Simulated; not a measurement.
**Relaxing TiGa**

Theory: DFT PBE, scalar-relativistic, plane waves, PAW. Settings: 420 eV cutoff, 16×16×10 k-mesh, Gaussian smearing of 0.10 eV, no spin polarisation.

What was changed: relaxed at 12 GPa.

Other phases may be more stable at this pressure.

Input:

```yaml
crystal:
  lattice:
    - [2.7343914143, 0.0, 0.0]
    - [0.0, 2.7343914143, 0.0]
    - [0.0, 0.0, 3.8565064145]
  atoms:
    - { symbol: Ti, position: [0.5, 0.5, 0.5] }
    - { symbol: Ga, position: [0.0, 0.0, 0.0] }
basis:
  ecutwfc: 420
kpoints:
  mp_grid: { grid: [16, 16, 10] }
hamiltonian:
  xc: pbe
scf:
  occupations: { method: gaussian, width: 0.1 }
output:
  forces: true
  stress: true
  eigenvalues: true
relax:
  adjacent_minimum: "off"
  f_tol: 0.008
  max_steps: 50
  cell: { stress_tol: 0.08, p_target: 12.0 }
```

F is the free energy. Steps run on the plane waves of an earlier cell, but the last one, and at times one on the way, on a freshly chosen basis, so a repeated geometry can differ a little in energy. The relaxation lowers the enthalpy F + PV at the target pressure, so F itself can rise.

Steps:

| step | F − F(1) (eV) | largest force component (eV/Å) | V (Å³/atom) | P (GPa) |
| --- | --- | --- | --- | --- |
| 1 | 0.0000 | 0.000 | 14.417 | 12.47 |
| 2 | -0.0086 | 0.000 | 14.474 | 11.81 |
| 3 | -0.0062 | 0.000 | 14.458 | 11.99 |
| 4 | -0.0063 | 0.000 | 14.458 | 11.99 |

Relaxed structure:

```xyz
2
Lattice="2.7358 0.0000 0.0000 0.0000 2.7358 0.0000 0.0000 0.0000 3.8634" Properties=species:S:1:pos:R:3 pbc="T T T"
Ti    1.3679    1.3679    1.9317
Ga    0.0000    0.0000    0.0000
```

Symmetry: P4/mmm, No. 123, tetragonal system. The conventional cell has a = 2.736 Å, b = 2.736 Å, c = 3.863 Å, α = 90.00°, β = 90.00°, γ = 90.00°. Ti (site symmetry 4/mmm) is surrounded by 8 Ga at 2.73 Å and 4 Ti at 2.74 Å. Ga (site symmetry 4/mmm) has 8 Ti at 2.73 Å and 4 Ga at 2.74 Å as nearest neighbours.

The run converged. The run took roughly 17 core-seconds.